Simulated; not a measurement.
AgTaO3 (Pm-3m) from a database structure, relaxed with r2SCAN, was run under altered settings. All numbers are computed, without spin polarisation but where a row says otherwise.

```xyz
5
Lattice="3.9577 0.0000 0.0000 0.0000 3.9577 0.0000 0.0000 0.0000 3.9577" Properties=species:S:1:pos:R:3 pbc="T T T"
Ta    0.0000    0.0000    0.0000
Ag    1.9788    1.9788    1.9788
O     0.0000    0.0000    1.9788
O     0.0000    1.9788    0.0000
O     1.9788    0.0000    0.0000
```

The base run's other keys:
```yaml
kpoints:
  mp_grid: { grid: [4, 4, 4] }
hamiltonian:
  xc: hse06
scf:
  occupations: { method: fixed }
  n_extra_bands: 5
```

It takes 14 iterations with 1213 plane waves at 420 eV and 10 k points, and leaves a mean stress of -0.05 GPa. The gap over this mesh is 3.447 eV. It ran on 4 threads of Intel(R) Xeon(R) Processor @ 2.50GHz (Skylake/Cascade Lake), with other jobs on the host.

Outcomes, with energy and stress as changes against the base:
```csv
setting,outcome,ΔF (meV/atom),Δ mean stress (GPa),gap on the mesh (eV),iterations,wall time
"PBE hybrid, exx coeff 0.75, unscreened",converged,–,-10.3,9.080,24,52 s
scf.occupations: fermi_dirac 0.001,converged,0.0,0.0,3.447,14,50 s
```
A dash marks a value that wasn't obtained or can't be compared. Stress is positive in compression. The base took 29 s.

- PBE hybrid, exx coeff 0.75, unscreened. That is 75 % exact exchange, at all ranges, against HSE06's 25 % screened at 0.208 1/Å. The mean stress moves by -10.3 GPa and the gap on the mesh by +5.633 eV (to 9.080). Totals of different functionals aren't comparable.

Within 1 meV an atom, 0.1 GPa and 0.005 eV of the base stay: scf.occupations: fermi_dirac 0.001.

No spin-orbit coupling is included; it can move band edges with weight on the heavy atoms by tenths of an eV.

The program warns that its thresholds are loose for a hybrid's stress.

The meshes of the hybrids are coarse, so their gaps aren't converged to the digits shown.
